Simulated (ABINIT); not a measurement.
# MgTe (F-43m) in ABINIT: a series of runs

The runs below take MgTe through band structure, with PBE.

All numbers are computed with ABINIT 10.8.3 (patched build); they aren't measurements. Logs are shortened: lines on timing, memory, paths and dates and some standing lists are left out, and cuts for length are marked. The log counts tension as positive stress, the text compression.

## 1. Starting point

The structure is cubic, space group F-43m (No. 216). Conventional cell: a = 6.464 Å, b = 6.464 Å, c = 6.464 Å, α = 90.00°, β = 90.00°, γ = 90.00°. Te (site symmetry -43m) is surrounded by 4 Mg at 2.80 Å. Mg (site symmetry -43m) has 4 Te at 2.80 Å as nearest neighbours.

The cell comes from a database or a generator and needn't be the stable form of this composition.

## 2. Band structure, PBE

Contents of run.abi:

```
# Datasets: ground state, then fixed potential
ndtset 2

# Pseudopotentials
pp_dirpath "./"
pseudos "Te.GGA_PBE-JTH.xml, Mg.GGA_PBE-JTH.xml"

# Structure
acell 4.5707365703 4.5707365703 4.5707365703 Angstrom
rprim
     0.0000000000     0.7071067812     0.7071067812
     0.7071067812     0.0000000000     0.7071067812
     0.7071067812     0.7071067812     0.0000000000
ntypat 2
znucl 52 12
natom 2
typat 1 2
xred
     0.2500000000     0.2500000000     0.2500000000
     0.0000000000     0.0000000000     0.0000000000

# Plane-wave basis
ecut 19.0
pawecutdg 38.0
pawxcdev 0

# Exchange and correlation
ixc 11

# Bands and occupations
occopt 3
tsmear 0.00183747

# SCF cycle
nstep 100

# Output
iomode 3
prtwf 0
prteig 0
prtebands 0
enunit 1
prtden1 1
prtvha1 1
prtvclmb1 1
prtpot1 1

# Dataset 1
kptopt1 1
ngkpt1 7 7 7
nshiftk1 1
shiftk1 0.0 0.0 0.0
nband1 12
tolvrs1 1.0e-9

# Dataset 2: bands along G-X-W-K-G-L-U-W-L-K
iscf2 -2
getden2 1
nband2 18
nbdbuf2 4
tolwfr2 1.0e-11
kptopt2 -9
ndivsm2 6
prteig2 1
prtvol2 -3
kptbounds2
     0.0000000000     0.0000000000     0.0000000000
     0.5000000000     0.0000000000     0.5000000000
     0.5000000000     0.2500000000     0.7500000000
     0.3750000000     0.3750000000     0.7500000000
     0.0000000000     0.0000000000     0.0000000000
     0.5000000000     0.5000000000     0.5000000000
     0.6250000000     0.2500000000     0.6250000000
     0.5000000000     0.2500000000     0.7500000000
     0.5000000000     0.5000000000     0.5000000000
     0.3750000000     0.3750000000     0.7500000000
```

Potentials or basis: JTH PAW PBE v2.0.

Launch:

```
abinit run.abi > log 2>&1
```

run.abo:

```text
.Version 10.8.3 of ABINIT
 DATASET    1 : space group F-4 3 m (#216); Bravais cF (face-center cubic)
================================================================================
 Values of the parameters that define the memory need for DATASET  1.
     intxc =       0    ionmov =       0      iscf =      17    lmnmax =       8
     lnmax =       4     mgfft =      36  mpssoang =       2    mqgrid =    3001
     natom =       2  nloc_mem =       2    nspden =       1   nspinor =       1
    nsppol =       1      nsym =      24    n1xccc =       1    ntypat =       2
    occopt =       3   xclevel =       2
       mpw =        1823          nfft =       46656          nkpt =          20
 PAW method is used; the additional fine FFT grid is defined by:
   mgfftf=        48    nfftf =    110592
================================================================================
================================================================================

 DATASET    2 : space group F-4 3 m (#216); Bravais cF (face-center cubic)
================================================================================
 Values of the parameters that define the memory need for DATASET  2.
     intxc =       0    ionmov =       0      iscf =      -2    lmnmax =       8
     lnmax =       4     mgfft =      36  mpssoang =       2    mqgrid =    3001
     natom =       2  nloc_mem =       2    nspden =       1   nspinor =       1
    nsppol =       1      nsym =      24    n1xccc =       1    ntypat =       2
    occopt =       3   xclevel =       2
       mpw =        1829          nfft =       46656          nkpt =         103
 PAW method is used; the additional fine FFT grid is defined by:
   mgfftf=        48    nfftf =    110592
================================================================================
================================================================================

--------------------------------------------------------------------------------
------------- Echo of variables that govern the present computation ------------
--------------------------------------------------------------------------------
 -outvars: echo values of preprocessed input variables --------
            acell      8.6374403115E+00  8.6374403115E+00  8.6374403115E+00 Bohr
              amu      1.27600000E+02  2.43050000E+01
             ecut      1.90000000E+01 Hartree
           enunit           1
           getden1          0
           getden2          1
             iscf1         17
             iscf2         -2
              ixc          11
           jdtset        1    2
           kptopt1          1
           kptopt2         -9
         kptrlatt        7    0    0      0    7    0      0    0    7
          kptrlen1     6.04620822E+01
          kptrlen2     3.00000000E+01
            natom           2
            nband1         12
            nband2         18
           nbdbuf1          0
           nbdbuf2          4
           ndtset           2
           ndivsm1          0
           ndivsm2          6
            ngfft          36      36      36
          ngfftdg          48      48      48
             nkpt1         20
             nkpt2        103
            nstep         100
             nsym          24
           ntypat           2
           occopt           3
        pawecutdg      3.80000000E+01 Hartree
         pawxcdev           0
        prtebands           0
           prteig1          0
           prteig2          1
           prtpot1          1
           prtpot2          0
         prtvclmb1          1
         prtvclmb2          0
           prtvha1          1
           prtvha2          0
           prtvol1          0
           prtvol2         -3
            prtwf           0
            rprim      0.0000000000E+00  7.0710678120E-01  7.0710678120E-01
                       7.0710678120E-01  0.0000000000E+00  7.0710678120E-01
                       7.0710678120E-01  7.0710678120E-01  0.0000000000E+00
           shiftk1     0.00000000E+00  0.00000000E+00  0.00000000E+00
           shiftk2     5.00000000E-01  5.00000000E-01  5.00000000E-01
          spgroup         216
           tolvrs1     1.00000000E-09
           tolvrs2     0.00000000E+00
           tolwfr1     0.00000000E+00
[... 249 lines left out ...]
--------------------------------------------------------------------------------

================================================================================
 Non-SCF case, kpt    1 (  0.00000  0.00000  0.00000), residuals and eigenvalues=
  4.16E-12  8.07E-12  3.57E-12  6.71E-12  3.44E-12  4.70E-12  4.45E-12  3.90E-12
  3.60E-12  2.02E-12  4.51E-12  6.17E-12  2.75E-12  6.43E-12  5.50E-12  2.95E-12
  4.36E-12  4.86E-12
 -2.9082E+00 -1.6864E+00 -1.6864E+00 -1.6864E+00 -5.2442E-01 -1.5047E-01
 -1.5047E-01 -1.5047E-01 -6.1432E-02  5.1146E-02  5.1146E-02  5.1146E-02
  1.6950E-01  1.6950E-01  1.7862E-01  2.3800E-01  2.3800E-01  2.3800E-01
 Non-SCF case, kpt    2 (  0.02941  0.00000  0.02941), residuals and eigenvalues=
  7.84E-12  3.74E-12  2.96E-12  3.93E-12  2.68E-12  3.91E-12  6.51E-12  9.30E-12
  9.40E-12  3.80E-12  4.53E-12  5.67E-12  5.23E-12  6.79E-12  8.07E-12  4.60E-12
  3.27E-12  9.04E-12
[... 696 lines left out ...]
 Non-SCF case, kpt  102 (  0.38750  0.38750  0.72500), residuals and eigenvalues=
  4.43E-12  2.38E-12  3.52E-12  3.26E-12  6.34E-12  6.41E-12  9.50E-12  2.98E-12
  3.31E-12  8.41E-12  3.04E-12  3.88E-12  4.26E-12  4.08E-12  1.12E-11  3.36E-10
  1.01E-07  1.24E-05
 -2.9082E+00 -1.6864E+00 -1.6864E+00 -1.6864E+00 -4.9640E-01 -2.5240E-01
 -2.2234E-01 -1.8346E-01 -2.0271E-02  5.1579E-02  1.2651E-01  1.3439E-01
  1.5439E-01  1.9184E-01  3.2536E-01  3.4378E-01  3.6863E-01  3.8405E-01
 Non-SCF case, kpt  103 (  0.37500  0.37500  0.75000), residuals and eigenvalues=
  7.40E-12  3.85E-12  8.51E-12  3.50E-12  3.13E-12  4.17E-12  3.63E-12  6.40E-12
  4.18E-12  2.51E-12  2.16E-12  5.22E-12  3.09E-12  5.07E-12  1.95E-08  3.66E-06
  3.35E-05  1.72E-05
 -2.9082E+00 -1.6864E+00 -1.6864E+00 -1.6864E+00 -4.9599E-01 -2.5317E-01
 -2.2132E-01 -1.8523E-01 -2.3649E-02  4.1594E-02  1.4181E-01  1.4404E-01
  1.5164E-01  1.9683E-01  3.3116E-01  3.5465E-01  3.7528E-01  3.8299E-01

--- !ResultsGS
iteration_state: {dtset: 2, }
comment   : Summary of ground state results
lattice_vectors:
- [  0.0000000,   6.1075926,   6.1075926, ]
- [  6.1075926,   0.0000000,   6.1075926, ]
- [  6.1075926,   6.1075926,   0.0000000, ]
lattice_lengths: [   8.63744,    8.63744,    8.63744, ]
lattice_angles: [ 60.000,  60.000,  60.000, ] # degrees, (23, 13, 12)
lattice_volume:   4.5565924E+02
convergence: {deltae:  0.000E+00, res2:  0.000E+00, residm:  9.992E-12, diffor:  0.000E+00, }
etotal    :  -7.19605068E+01
entropy   :   0.00000000E+00
fermie    :  -1.04124813E-01
cartesian_stress_tensor: null
pressure_GPa: null
xred      :
- [  2.5000E-01,   2.5000E-01,   2.5000E-01, Te]
- [  0.0000E+00,   0.0000E+00,   0.0000E+00, Mg]
cartesian_forces: null
force_length_stats: {min: null, max: null, mean: null, }
...

 Integrated electronic density in atomic spheres:
 ------------------------------------------------
 Atom  Sphere_radius  Integrated_density
    1        2.31107          3.21046084
    2        1.90158          8.20028744

================================================================================

 ----iterations are completed or convergence reached----

 Mean square residual over all n,k,spin=   53.234E-13; max=  99.924E-13
 reduced coordinates (array xred) for    2 atoms
       0.250000000000      0.250000000000      0.250000000000
       0.000000000000      0.000000000000      0.000000000000

 cartesian coordinates (angstrom) at end:
    1      1.61599941196898     1.61599941196898     1.61599941196898
    2      0.00000000000000     0.00000000000000     0.00000000000000
 length scales=  8.637440311538  8.637440311538  8.637440311538 bohr
              =  4.570736570300  4.570736570300  4.570736570300 angstroms
 Eigenvalues (   eV  ) for nkpt= 103  k points:
 kpt#   1, nband= 18, wtk=  1.00000, kpt=  0.0000  0.0000  0.0000 (reduced coord)
 -79.13678  -45.88917  -45.88917  -45.88917  -14.27014   -4.09448   -4.09448   -4.09448
  -1.67165    1.39174    1.39174    1.39174    4.61246    4.61246    4.86045    6.47629
   6.47629    6.47629
 kpt#   2, nband= 18, wtk=  1.00000, kpt=  0.0294  0.0000  0.0294 (reduced coord)
 -79.13678  -45.88925  -45.88924  -45.88924  -14.26448   -4.15509   -4.10831   -4.10831
  -1.60031    1.35350    1.41954    1.41954    4.48023    4.62468    4.91767    6.49730
   6.49730    6.57186
 kpt#   3, nband= 18, wtk=  1.00000, kpt=  0.0588  0.0000  0.0588 (reduced coord)
 -79.13678  -45.88926  -45.88924  -45.88924  -14.24759   -4.31792   -4.14864   -4.14864
  -1.40650    1.24616    1.50174    1.50174    4.15813    4.66134    5.08488    6.56039
   6.56039    6.78640
 kpt#   4, nband= 18, wtk=  1.00000, kpt=  0.0882  0.0000  0.0882 (reduced coord)
 -79.13678  -45.88937  -45.88926  -45.88926  -14.21982   -4.54526   -4.21235   -4.21235
  -1.13207    1.08701    1.63488    1.63488    3.76088    4.72244    5.34424    6.66562
   6.66562    7.02597
 kpt#   5, nband= 18, wtk=  1.00000, kpt=  0.1176  0.0000  0.1176 (reduced coord)
[... 381 lines left out ...]
  -0.31466    1.62908    2.87938    2.94174    4.55458    5.30968    7.63651    8.97571
   9.39074   11.08848
 kpt# 101, nband= 18, wtk=  1.00000, kpt=  0.4000  0.4000  0.7000 (reduced coord)
 -79.13678  -45.88946  -45.88933  -45.88928  -13.52674   -6.88711   -5.99002   -4.93376
  -0.43870    1.61402    3.04301    3.31119    4.37011    5.22280    8.26647    9.18733
   9.72853   10.75016
 kpt# 102, nband= 18, wtk=  1.00000, kpt=  0.3875  0.3875  0.7250 (reduced coord)
 -79.13678  -45.88945  -45.88933  -45.88924  -13.50778   -6.86824   -6.05029   -4.99212
  -0.55160    1.40353    3.44260    3.65680    4.20127    5.22019    8.85357    9.35467
  10.03101   10.45040
 kpt# 103, nband= 18, wtk=  1.00000, kpt=  0.3750  0.3750  0.7500 (reduced coord)
 -79.13678  -45.88941  -45.88930  -45.88923  -13.49661   -6.88900   -6.02234   -5.04023
  -0.64353    1.13182    3.85888    3.91953    4.12627    5.35610    9.01129    9.65065
  10.21200   10.42182

== END DATASET(S) ==============================================================
================================================================================

 -outvars: echo values of variables after computation  --------
            acell      8.6374403115E+00  8.6374403115E+00  8.6374403115E+00 Bohr
           etotal1    -7.1960506819E+01
            fcart1    -2.7554281534E-30  2.7554281534E-30 -2.7554281534E-30
                       2.7554281534E-30 -2.7554281534E-30  2.7554281534E-30
            rprim      0.0000000000E+00  7.0710678120E-01  7.0710678120E-01
                       7.0710678120E-01  0.0000000000E+00  7.0710678120E-01
                       7.0710678120E-01  7.0710678120E-01  0.0000000000E+00
           strten1    -2.1772252851E-05 -2.1772252851E-05 -2.1772252851E-05
                       0.0000000000E+00  0.0000000000E+00  0.0000000000E+00
           xangst      1.6159994120E+00  1.6159994120E+00  1.6159994120E+00
                       0.0000000000E+00  0.0000000000E+00  0.0000000000E+00
             xred      2.5000000000E-01  2.5000000000E-01  2.5000000000E-01
                       0.0000000000E+00  0.0000000000E+00  0.0000000000E+00
 Calculation completed.
```

It took 77 s on 1 thread of Arm Neoverse V1, shared host; peak memory 0.16 GiB.

Results:

- Free energy: -1958.1451 eV
- Pressure: 0.6 GPa
- Band gap on the k mesh: 2.42 eV, direct
- Band gap along the path: 2.42 eV, direct
- Valence electrons inside the program's atomic spheres: Te 3.21; Mg 8.20

Levels at the corners of the path, in eV from the valence-band top:
```csv
point,band 5,band 6,band 7,band 8,band 9,band 10,band 11,band 12
Γ,-10.18,0.00,0.00,0.00,2.42,5.49,5.49,5.49
X,-9.39,-3.04,-1.17,-1.17,2.84,3.52,9.75,9.75
W,-9.38,-2.69,-1.86,-1.44,4.58,5.66,6.25,6.44
K,-9.40,-2.79,-1.93,-0.95,3.45,5.23,7.95,8.01
Γ,-10.18,0.00,0.00,0.00,2.42,5.49,5.49,5.49
L,-9.59,-3.20,-0.41,-0.41,3.21,5.54,5.54,7.42
U,-9.40,-2.79,-1.93,-0.95,3.45,5.23,7.95,8.01
W,-9.38,-2.69,-1.86,-1.44,4.58,5.66,6.25,6.44
L,-9.59,-3.20,-0.41,-0.41,3.21,5.54,5.54,7.42
K,-9.40,-2.79,-1.93,-0.95,3.45,5.23,7.95,8.01
```

Caveat: spin-orbit coupling is left out, which moves the levels of the heavy elements.

(Continued in part 2 of 2.)
